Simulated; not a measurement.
Structure from Materials Project entry mp-20300 (possibly hypothetical), not relaxed further.

An input for EuP: DFT, PBEsol, all-electron LAPW, scalar-relativistic.

```yaml
crystal:
  lattice:
    - [0.0, 2.9580733393, 2.9580733393]
    - [2.9580733393, 0.0, 2.9580733393]
    - [2.9580733393, 2.9580733393, 0.0]
  atoms:
    - { symbol: Eu, position: [0.0, 0.0, 0.0], spin: 7.0 }
    - { symbol: P, position: [0.5, 0.5, 0.5] }
magnetization:
  spin_polarized: true
kpoints:
  mp_grid: { grid: [10, 10, 10] }
  band_path:
    path:
      - [0.0, 0.0, 0.0]
      - [0.5, 0.0, 0.5]
      - [0.625, 0.25, 0.625]
      - [0.375, 0.375, 0.75]
      - [0.0, 0.0, 0.0]
      - [0.5, 0.5, 0.5]
      - [0.5, 0.25, 0.75]
      - [0.5, 0.0, 0.5]
    npoints: 8
scf:
  occupations: { method: fermi_dirac, width: 0.05 }
hamiltonian:
  xc: pbesol
  pseudopotentials: { kind: all_electron, lapw: { basis_error: 0.00025 } }
output:
  forces: true
  stress: true
  eigenvalues: true
  fatbands: true
  populations: true
  dos: { projected: true, de: 0.2, e_range: [-14, 8] }
```

Set-up and iterations as logged by the program (the results part is left out, to be predicted):

```
Eu: projections on atomic orbitals take those of the free atom 1s2 2s2 2p6 3s2 3p6 3d10 4s2 4p6 4d10 4f7 5s2 5p6 5d0 6s2, of charge +0.00 (hamiltonian.pseudopotentials.projection_atoms)
P: projections on atomic orbitals take those of the free atom 1s2 2s2 2p6 3s2 3p3, of charge +0.00 (hamiltonian.pseudopotentials.projection_atoms)
LAPW: plane waves up to 7.922 Å⁻¹, error target 2.5e-4 eV per atom; small_component_spin mean_spin; P in spheres of 1.193 Å, 13 of its electrons in bands, Dirac shells []; Eu in spheres of 1.765 Å, 33 of its electrons in bands, Dirac shells []
Engine: dft
Pseudopotentials: kind: all_electron
Pseudopotential: Eu, LAPW, valence charge 33, Koelling and Harmon's equation, gaussian nucleus
Pseudopotential: P, LAPW, valence charge 13, Koelling and Harmon's equation, gaussian nucleus
Functional definition: PBEsol
  exchange = pbesol_x
  correlation = pbesol_c
Crystal: 2 atoms, lattice volume = 51.767 Å³
Basis set: ecut = 239.09434870192067 eV, 411 PW (Γ), exchange–correlation at level 2
Bands: 32, of which v1, the nominal top of the filled ones, is band 23 counted from 1 (22 counted from 0)
Symmetry: 48 space group operations
Space group: Fm-3m (ITA 225), of the structure as read, at distance tolerance 3.7e-5 Å
Magnetic group: BNS 225.116 (UNI 1618), of the structure as read, at distance tolerance 3.7e-5 Å
k-points: 47 of 1000
Non-local potential: Eu, projectors of the file, none
Non-local potential: P, projectors of the file, none
Initial density: superposition of atomic densities (chi_scale 0.1, normalization cell)
Starting moments: Σ|m| = 7 μB on 1 of 2 sites
Initial wavefunctions: plane waves of lowest kinetic energy (no species holds an atomic orbital)
Functional: x = pbesol(κ = 0.804, μ = 0.12345679012345678), c = pbesol(β = 0.046)
iter 1 solved again at ethr=1.56e-3 eV; its pass at ethr=1.00e-1 eV (dr2=7.17e-1 eV) is discarded
SCF iter   1: F=—  HF=-304264.084355 eV  |F-HF|=—  |Δ(HF+E_count)|=         —  Δρ=1.57e-2 (↑1.22e-2 ↓1.57e-2)  dr2=7.18e-1  dr2_m=2.00e-2  β_m=0.30  ethr=1.56e-3  ⟨swp⟩=2.0  Hψ=18635  notcnv=0
Mixer restart at iter 1: flushing history
SCF iter   2: F=—  HF=-304264.546303 eV  |F-HF|=—  |Δ(HF+E_count)|=   4.62e-1  Δρ=1.18e-2 (↑9.11e-3 ↓1.18e-2)  dr2=4.11e-1  dr2_m=1.02e-2  β_m=0.42  ethr=1.56e-3  ⟨swp⟩=2.4  Hψ=9160  notcnv=0
SCF iter   3: F=—  HF=-304264.746590 eV  |F-HF|=—  |Δ(HF+E_count)|=   2.00e-1  Δρ=7.83e-3 (↑6.39e-3 ↓7.83e-3)  dr2=1.94e-1  dr2_m=4.53e-3  β_m=0.47  ethr=8.93e-4  ⟨swp⟩=2.0  Hψ=8635  notcnv=0
iter 4 solved again at ethr=4.21e-5 eV; its pass at ethr=4.22e-4 eV (dr2=1.94e-2 eV) is discarded
SCF iter   4: F=—  HF=-304264.928872 eV  |F-HF|=—  |Δ(HF+E_count)|=         —  Δρ=2.21e-3 (↑2.21e-3 ↓2.19e-3)  dr2=1.92e-2  dr2_m=5.59e-5  β_m=0.47  ethr=4.21e-5  ⟨swp⟩=2.0  Hψ=14700  notcnv=0
Mixer restart at iter 4: flushing history
SCF iter   5: F=—  HF=-304264.939268 eV  |F-HF|=—  |Δ(HF+E_count)|=         —  Δρ=1.97e-3 (↑1.97e-3 ↓1.79e-3)  dr2=1.55e-2  dr2_m=6.74e-5  β_m=0.74  ethr=4.17e-5  ⟨swp⟩=2.0  Hψ=8581  notcnv=0
the basis was enlarged: its passes take 3.9 MiB over the memory plan, 2 of 2 planned eigensolver slots
SCF iter   6: F=—  HF=-304264.956592 eV  |F-HF|=—  |Δ(HF+E_count)|=   1.73e-2  Δρ=9.40e-4 (↑9.40e-4 ↓8.26e-4)  dr2=3.31e-3  dr2_m=5.81e-6  β_m=0.66  ethr=3.38e-5  ⟨swp⟩=2.0  Hψ=8309  notcnv=0
SCF iter   7: F=—  HF=-304264.957776 eV  |F-HF|=—  |Δ(HF+E_count)|=   1.18e-3  Δρ=8.07e-4 (↑8.07e-4 ↓5.49e-4)  dr2=2.28e-3  dr2_m=1.74e-5  β_m=0.61  ethr=7.20e-6  ⟨swp⟩=2.0  Hψ=8569  notcnv=0
SCF iter   8: F=—  HF=-304264.958815 eV  |F-HF|=—  |Δ(HF+E_count)|=   1.04e-3  Δρ=3.90e-4 (↑3.90e-4 ↓2.75e-4)  dr2=5.72e-4  dr2_m=2.69e-6  β_m=0.78  ethr=4.96e-6  ⟨swp⟩=2.0  Hψ=8514  notcnv=0
SCF iter   9: F=—  HF=-304264.958947 eV  |F-HF|=—  |Δ(HF+E_count)|=   1.33e-4  Δρ=9.25e-5 (↑8.16e-5 ↓9.25e-5)  dr2=3.26e-5  dr2_m=8.40e-8  β_m=0.89  ethr=1.24e-6  ⟨swp⟩=2.0  Hψ=8576  notcnv=0
SCF iter  10: F=—  HF=-304264.958951 eV  |F-HF|=—  |Δ(HF+E_count)|=   3.81e-6  Δρ=3.15e-5 (↑2.61e-5 ↓3.15e-5)  dr2=3.06e-6  dr2_m=3.89e-8  β_m=0.84  ethr=7.09e-8  ⟨swp⟩=2.0  Hψ=8574  notcnv=0
SCF iter  11: F=—  HF=-304264.958955 eV  |F-HF|=—  |Δ(HF+E_count)|=   3.61e-6  Δρ=7.09e-6 (↑7.03e-6 ↓7.09e-6)  dr2=1.05e-7  dr2_m=8.52e-9  β_m=0.92  ethr=6.65e-9  ⟨swp⟩=2.0  Hψ=8574  notcnv=0
SCF iter  12: F=—  HF=-304264.958955 eV  |F-HF|=—  |Δ(HF+E_count)|=   3.47e-7  Δρ=2.77e-6 (↑2.77e-6 ↓2.06e-6)  dr2=4.61e-9  dr2_m=1.53e-9  β_m=0.96  ethr=2.29e-10  ⟨swp⟩=2.5  Hψ=8625  notcnv=0
SCF iter  13: F=—  HF=-304264.958955 eV  |F-HF|=—  |Δ(HF+E_count)|=   9.53e-8  Δρ=9.71e-7 (↑7.29e-7 ↓9.71e-7)  dr2=2.32e-9  dr2_m=6.03e-11  β_m=0.98  ethr=1.00e-11  ⟨swp⟩=3.0  Hψ=9226  notcnv=0
SCF iter  14: F=—  HF=-304264.958955 eV  |F-HF|=—  |Δ(HF+E_count)|=  6.98e-10  Δρ=3.43e-7 (↑3.43e-7 ↓1.67e-7)  dr2=1.31e-10  dr2_m=1.61e-11  β_m=0.99  ethr=5.23e-12 (applied; sched 5.05e-12)  ⟨swp⟩=2.1  Hψ=8580  notcnv=0
SCF iter  15: F=-304264.958955 eV  HF=-304264.958955 eV  |F-HF|=7.04e-9  |Δ(HF+E_count)|=   1.57e-9  Δρ=7.09e-7 (↑7.09e-7 ↓3.75e-7)  dr2=8.18e-10  dr2_m=6.29e-11  ethr=5.18e-12 (applied; sched 1.00e-12)  ⟨swp⟩=2.0  Hψ=8574  notcnv=0
```

Where the f shell is localised, expect the real compound to differ from this run without U.

Task: What pressure will this run report?

Result: -4.29 GPa (positive in compression).

Task: What moment will the cell end with?

Result: 6.23 μB.

Task: Is there a band gap?

Result: none: bands cross the Fermi level, a metal.

Time and hardware: the run behind this (2 atoms in its input) took 75 s on one thread (processor not recorded). The program was a development build.
